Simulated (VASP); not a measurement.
Set up this calculation in VASP 6.6.1, as the native input.

| Item | Value |
| --- | --- |
| Task | relaxation of cell and atoms |
| Functional | LDA |
| Potentials or basis | VASP PAW LDA potentials, release 64 (Tl_d, F) |
| Cutoff | 600 eV |
| k mesh | 8 × 8 × 8 |
| Occupations | gaussian, width 0.01 eV |
| Spin | no spin polarisation |
| Target pressure | 4 GPa |
| Dipole correction | no |
| Further INCAR settings | ALGO = Fast; EDIFF = 1e-06; IBRION = 2; EDIFFG = -0.001; NSW = 80; ISIF = 3 |
| Target pressure | 4 GPa |

The structure of TlF lies in POSCAR:

```
TlF
1.0
    0.0000000000      2.7040928685      2.7040928685
    2.7040928685      0.0000000000      2.7040928685
    2.7040928685      2.7040928685      0.0000000000
Tl F
1 1
Direct
    0.0000000000      0.0000000000      0.0000000000
    0.5000000000      0.5000000000      0.5000000000
```

The cell comes from a database or a generator and needn't be the stable form of this composition.

One way to write it, as run:

INCAR

```
SYSTEM = TlF
ALGO = Fast
EDIFF = 1E-6
EDIFFG = -0.001
ENCUT = 600
IBRION = 2
ISIF = 3
ISMEAR = 0
LASPH = .True.
LCHARG = .False.
LREAL = .False.
LWAVE = .False.
NELM = 100
NSW = 80
PREC = Accurate
PSTRESS = 40.0
SIGMA = 0.01
```

KPOINTS

```
k-points
0
Gamma
  8 8 8
  0 0 0
```

Potentials or basis: VASP PAW LDA potentials, release 64 (Tl_d, F).

Run with:

```sh
$ cat potpaw_LDA.64/Tl_d/POTCAR potpaw_LDA.64/F/POTCAR > POTCAR
$ mpirun -np 1 vasp_std > vasp.out
```

It gave:

- Relaxed volume: 18.43 Å³/atom
- Relaxed cell: a = 3.736 Å, b = 3.736 Å, c = 3.736 Å, α = 60.00°, β = 60.00°, γ = 60.00°
- Space group after relaxing (to 0.05 Å): Fm-3m (No. 225)
- Energy change on relaxing (the enthalpy is what falls): +15.2 meV/atom
- Ionic steps: 16
- Pressure after relaxing: 4.0 GPa
- Band gap on the k mesh: 1.26 eV, direct

Caveat: the cell is relaxed towards a set pressure, so the enthalpy falls and the energy may rise; spin-orbit coupling is left out, which as a rule narrows the gap of such compounds by several tenths of an eV.

It took 38 s on 1 thread of Intel(R) Xeon(R) 6975P-C (Granite Rapids), with other jobs on the host, peak memory 0.17 GiB.
